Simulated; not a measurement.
## A run on LuPO4

```yaml
crystal:
  lattic:
    - [-3.39945, 3.39945, 2.9832]
    - [3.39945, -3.39945, 2.9832]
    - [3.39945, 3.39945, -2.9832]
  atoms:
    - { symbol: Lu, position: [0.75, 0.25, 0.5] }
    - { symbol: Lu, position: [0.0, 0.0, 0.0] }
    - { symbol: P, position: [0.5, 0.5, 0.0] }
    - { symbol: P, position: [0.25, 0.75, 0.5] }
    - { symbol: O, position: [0.5217, 0.3432, 0.1785] }
    - { symbol: O, position: [0.0932, 0.4147, 0.3215] }
    - { symbol: O, position: [0.1647, 0.3432, 0.8215] }
    - { symbol: O, position: [0.0932, 0.7717, 0.6785] }
    - { symbol: O, position: [0.2283, 0.9068, 0.3215] }
    - { symbol: O, position: [0.6568, 0.4783, 0.8215] }
    - { symbol: O, position: [0.5853, 0.9068, 0.6785] }
    - { symbol: O, position: [0.6568, 0.8353, 0.1785] }
kpoints:
  mp_grid: { grid: [5, 5, 5] }
scf:
  occupations: { method: fermi_dirac, width: 0.02 }
  max_iter: 50
hamiltonian:
  xc: pbe
  pseudopotentials: { kind: paw }
output:
  forces: true
  stress: true
  populations: true
  efg:
    quadrupole_moments_barn: { Lu: 3.49, O: -0.02558 }
    contact_densities: true
```

```sh
dft run input.yaml --threads 1 --pin off --max-ram 2560MiB --backend cpu --events-out ev --progress --plain --runs-dir out
```

Problem. What happens when this input is run?

Solution. The program refused the input. The input holds a misspelt key. The program says:

```
Error: YAML parse error: error: line 2 column 3: unknown field `lattic`, expected one of checkpoint, saddle_side, structure_sha256, lattice, periodic, space_group, setting, atoms, reduce_to_primitive, conventional_axes, supercell, defects, symmetry, host
 --> <input>:2:3
  |
1 | crystal:
2 |   lattic:
  |   ^ unknown field `lattic`, expected one of checkpoint, saddle_side, structure_sha256, lattice, periodic, space_group, setting, atoms, reduce_to_primitive, conventional_axes, supercell, defects, symmetry, host
3 |     - [-3.39945, 3.39945, 2.9832]
4 |     - [3.39945, -3.39945, 2.9832]
  |
```

Against a sound input the change was `crystal.lattice`: lattice → lattic; `scf.max_iter`: not typed → 50.

With the sound settings the run converges and gives V_zz (10²¹ V/m²) Lu -0.42 (η 0.00), P -0.19 (η 0.00), O 8.79 (η 0.31). At this cell the PBE pressure is 6 GPa, so with PBE the cell would grow if it were relaxed. The largest force is 1.0 eV/Å, so the atoms aren't at the calculated equilibrium and relaxing them would move these values. Without spin–orbit coupling the gradients at and beside Lu can be off by some per cent, at some sites by more.
